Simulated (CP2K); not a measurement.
# Te2Au: band structure with PBEsol

The system is Te2Au.

```
CELL_PARAMETERS angstrom
4.22056 0.00000 0.00000
1.91177 3.76274 0.00000
-0.00287 -0.00176 5.07030
ATOMIC_POSITIONS crystal
Au 0.00000 0.00000 0.00000
Te 0.31065 0.31065 0.71167
Te 0.68935 0.68935 0.28833
```

```yaml
Program: CP2K 2026.2
Task: band structure
Functional: PBEsol
Potentials_or_basis: POTENTIAL_UZH Au GTH-PBE-q11, Te GTH-PBE-q6; TZVP-MOLOPT-PBE-GTH basis
Density_cutoff: 6803 eV
k_mesh: 7 × 7 × 5
Occupations: fermi-dirac, width 0.05 eV
Spin: no spin polarisation
SCF_solver: diagonalisation with k points
Quickstep_method: GPW
EPS_DEFAULT: 1.0E-9
EPS_SCF: 1.0E-6
MAX_SCF: 100
SCF_GUESS: ATOMIC
k_points_reduced_by_the_point_group: yes
Mesh_centred_on_Gamma: yes
CHOLESKY: OFF
EPS_EIGVAL: 1.0E-7
MIXING_METHOD: BROYDEN_MIXING
MIXING_ALPHA: 0.4
NBUFFER: 8
NGRIDS: 4
Basis_sets: Au TZVP-MOLOPT-PBE-GTH-q11, Te TZVP-MOLOPT-PBE-GTH-q6
Potentials: Au GTH-PBE-q11 of POTENTIAL_UZH, Te GTH-PBE-q6 of POTENTIAL_UZH
ADDED_MOS: "[15]"
Points_a_segment_of_the_path_NPOINTS: 8
Bands_added_on_the_path: 4
REL_CUTOFF_Ry: 60 Ry
MIXING_BETA_1/bohr: 1.5 1/bohr
CUTOFF_of_the_grids: 500 Ry
```

The pressure is 0.7 GPa, the largest force is 0.501 eV/Å and the band gap on the k mesh is none (metal or under the smearing width). The mulliken charges are Au +0.06; Te -0.03 e and the hirshfeld charges are Au +0.04; Te -0.02 e.

Forces on the atoms (eV/Å):
```
Au   0.000  0.000  0.000
Te   0.352  0.216 -0.283
Te  -0.352 -0.216  0.283
```

Stress tensor (GPa, compression positive):
```
 1.81  2.50 -2.01
 2.50 -0.73 -1.23
-2.01 -1.23  1.15
```

Levels at the corners of the path, in eV from the Fermi level:
| point | band 8 | band 9 | band 10 | band 11 | band 12 | band 13 | band 14 | band 15 |
| --- | --- | --- | --- | --- | --- | --- | --- | --- |
| Γ | -3.52 | -1.05 | -1.03 | -0.02 | 0.02 | 0.86 | 2.62 | 3.55 |
| Y | -3.88 | -3.79 | -3.35 | -2.52 | 0.05 | 1.35 | 2.88 | 4.07 |
| F | -3.25 | -2.02 | -1.57 | -0.43 | 0.24 | 0.72 | 3.45 | 4.68 |
| L | -4.36 | -3.94 | -2.01 | -1.45 | -1.45 | -0.31 | 4.59 | 6.12 |
| I | -4.32 | -4.13 | -3.66 | -3.43 | 1.83 | 2.19 | 4.86 | 6.18 |
| I1 | -4.32 | -4.13 | -3.66 | -3.43 | 1.83 | 2.19 | 4.86 | 6.18 |
| Z | -2.36 | -2.13 | -2.00 | -1.39 | 1.16 | 1.18 | 4.45 | 4.62 |
| H | -2.93 | -1.96 | -1.96 | -0.89 | 0.64 | 0.83 | 3.39 | 4.80 |
| F1 | -3.25 | -2.02 | -1.57 | -0.43 | 0.24 | 0.72 | 3.45 | 4.68 |
| H1 | -2.93 | -1.96 | -1.96 | -0.89 | 0.64 | 0.83 | 3.39 | 4.80 |
| Y1 | -3.88 | -3.79 | -3.35 | -2.52 | 0.05 | 1.35 | 2.88 | 4.07 |
| X | -3.89 | -3.69 | -3.61 | -2.29 | -0.26 | 1.61 | 3.11 | 4.13 |
| Γ | -3.52 | -1.05 | -1.03 | -0.02 | 0.02 | 0.86 | 2.62 | 3.55 |
| N | -4.19 | -4.06 | -1.89 | -0.86 | -0.04 | 0.71 | 3.58 | 4.85 |
| M | -3.66 | -3.51 | -3.22 | -2.46 | -1.24 | 1.75 | 3.86 | 5.43 |
| Γ | -3.52 | -1.05 | -1.03 | -0.02 | 0.02 | 0.86 | 2.62 | 3.55 |

It took 32 s on 1 thread of Arm Neoverse V2, with other jobs on the host, peak memory 0.38 GiB.

Caveat: Mulliken charges move with the basis; the potentials were made for another functional, which shifts forces and pressure; spin-orbit coupling is left out, which moves the levels of the heavy elements; the basis of atomic orbitals isn't converged, which shifts pressures, moduli and gaps.
